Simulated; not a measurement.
## LaTe under changes of volume

One of the cells (33.324 Å³/atom); the others are scaled copies at fixed shape and fractional positions:

```xyz
2
Lattice="0.0000 3.2180 3.2180 3.2180 0.0000 3.2180 3.2180 3.2180 0.0000" Properties=species:S:1:pos:R:3 pbc="T T T"
La    0.0000    0.0000    0.0000
Te    3.2180    3.2180    3.2180
```

| Item | Value |
| --- | --- |
| Program | unnamed code |
| Functional | Slater exchange only |
| Potentials or basis | all-electron LAPW, non-relativistic |
| Cutoff | 174 eV (chosen from the basis error) |
| Basis error allowed | 0.0005 eV/atom |
| k mesh | 7 × 7 × 7 |
| Occupations | fermi-dirac, width 0.025 eV |
| Spin | collinear spin, ferromagnetic start |
| Starting moments | [0.5, 0.0] μB |

```csv
volume (Å³/atom),energy over the lowest point (meV/atom),pressure (GPa)
31.325,86.69,7.7
31.991,58.21,6.1
32.658,?,?
33.324,19.86,3.3
33.991,8.74,2.1
34.657,2.29,1.1
35.324,0.00,0.1
```

Q: What does the run at 32.658 Å³/atom give?

A: Energy over the lowest point 36.15 meV/atom; pressure 4.6 GPa.

Worked out: A Birch-Murnaghan fit of order 3 (a polynomial in V^(-2/3)) to the other rows has its minimum at 35.38 Å³/atom, just outside them, with B0 = V·E''(V) = 47 GPa and B' = 4.7. It gives 36.13 meV/atom at 32.658 Å³/atom, against the run's 36.15, and -dE/dV = 4.6 GPa, against 4.6.

Energies are extrapolated to zero smearing.

Caveats: relativity is left out, which matters for the heavier elements; the starting moments weren't kept.

Cost: 7 timed runs behind this (inputs of 2 atoms) took 12 to 15 s of wall time each (median 14 s), on 2 threads of Arm Neoverse V1. Launch command: `dft run input.yaml --threads 2 --pin off --max-ram 6144MiB --backend cpu --events-out ev --progress --plain --runs-dir out`. The hosts were shared with other jobs. The program was a development build.
